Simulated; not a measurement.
BaScO₂F (P4/mmm) from a database structure, relaxed with r2SCAN, was run under altered settings. All numbers are computed, without spin polarisation but where a row says otherwise.

```yaml
crystal:
  lattice:
    - [4.16484, 0.00000, 0.00000]
    - [0.00000, 4.16484, 0.00000]
    - [0.00000, 0.00000, 4.16331]
  atoms:
    - { symbol: Ba, position: [0.50000, 0.50000, 0.50000] }
    - { symbol: Sc, position: [0.00000, 0.00000, 0.00000] }
    - { symbol: O, position: [0.50000, 0.00000, 0.00000] }
    - { symbol: O, position: [0.00000, 0.50000, 0.00000] }
    - { symbol: F, position: [0.00000, 0.00000, 0.50000] }
```

The base run's other keys:
```yaml
kpoints:
  mp_grid: { grid: [4, 4, 4] }
hamiltonian:
  xc: pbe
  pseudopotentials: { paw: { folder: soft_1 } }
scf:
  occupations: { method: fixed }
  n_extra_bands: 5
```

It takes 10 iterations with 1365 plane waves at 420 eV and 18 k points, and leaves a mean stress of +2.58 GPa. The gap over this mesh is 3.139 eV. It ran on 4 threads of Arm Neoverse V1 (shared host).

Outcomes, with energy and stress as changes against the base:

| setting | outcome | ΔF (meV/atom) | Δ mean stress (GPa) | gap on the mesh (eV) | iterations | wall time |
| --- | --- | --- | --- | --- | --- | --- |
| scf.mixing.preconditioner: resta | converged | 0.0 | 0.00 | 3.139 | 10 | 1.1 s |
| hamiltonian.dispersion: d3bj | converged | -221 | -2.47 | 3.139 | 10 | 1.1 s |
| kpoints.mp_grid.grid: [5, 5, 5] | converged | -0.6 | -0.01 | 3.306 | 10 | 1.1 s |
| basis.ecutrho_ratio: 12 | converged | 0.0 | 0.00 | 3.139 | 10 | 1.3 s |
| scf.mixing.ndim: 30 | converged | 0.0 | 0.00 | 3.139 | 11 | 1.1 s |
| scf.occupations: cold 0.5 | converged | 0.0 | 0.00 | 3.139 | 11 | 1.2 s |
| basis.ecutwfc: 200 | converged, warned | +4178 | -0.36 | 3.344 | 11 | 0.58 s |
| accuracy: high | converged | 0.0 | 0.00 | 3.139 | 12 | 1.2 s |
| scf.occupations: methfessel_paxton 0.5 | converged | 0.0 | 0.00 | 3.139 | 9 | 1.1 s |
| scf.occupations: methfessel_paxton 0.001 | converged | 0.0 | 0.00 | 3.139 | 9 | 1.1 s |
| basis.ecutwfc: 500 | converged | -1.7 | -0.02 | 3.140 | 10 | 1.2 s |
| scf.max_iter: 5 | not converged | – | – | – | 5 | 0.94 s |

A dash marks a value that wasn't obtained or can't be compared. Stress is positive in compression. The base took 1.1 s.

- hamiltonian.dispersion: d3bj. The free energy moves by -221 meV an atom, the mean stress by -2.47 GPa and the gap on the mesh by 0.000 eV (to 3.139). A pairwise correction adds to energy, forces and stress and leaves the bands alone.
- kpoints.mp_grid.grid: [5, 5, 5]. The free energy moves by -0.6 meV an atom, the mean stress by -0.01 GPa and the gap on the mesh by +0.167 eV (to 3.306). The gap changes mostly because other points are sampled; a mesh that misses a band edge overestimates it. The difference shows how far the base mesh is converged.
- basis.ecutwfc: 200. 461 plane waves in place of 1365. The free energy moves by +4178 meV an atom, the mean stress by -0.36 GPa and the gap on the mesh by +0.205 eV (to 3.344). The basis is too small: these are errors of the cutoff. Warned: cutoff below recommended.
- basis.ecutwfc: 500. 1839 plane waves in place of 1365. The free energy moves by -1.7 meV an atom, the mean stress by -0.02 GPa and the gap on the mesh by +0.001 eV (to 3.140). The base cutoff was converged to that degree.
- scf.max_iter: 5. The run did not converge. It stopped after 5 iterations; the base needs 10. Nothing that it printed is a property of the solid. Error: did not converge after 5 iterations: dr2 = 2.67e-2 (threshold 1.00e-7), under the density mixer `msr1`, which `scf.mixing.algorithm: auto` chose by the deck's other keys (type `scf.mixing.algorithm: msr1` to keep it) […]

Within 1 meV an atom, 0.1 GPa and 0.005 eV of the base stay: scf.mixing.preconditioner: resta; basis.ecutrho_ratio: 12; scf.mixing.ndim: 30; scf.occupations: cold 0.5; accuracy: high; scf.occupations: methfessel_paxton 0.5; scf.occupations: methfessel_paxton 0.001.

The runs are scalar-relativistic, without spin-orbit coupling.

The PAW potentials are those of the set soft_1; totals can't be set beside those of other sets.
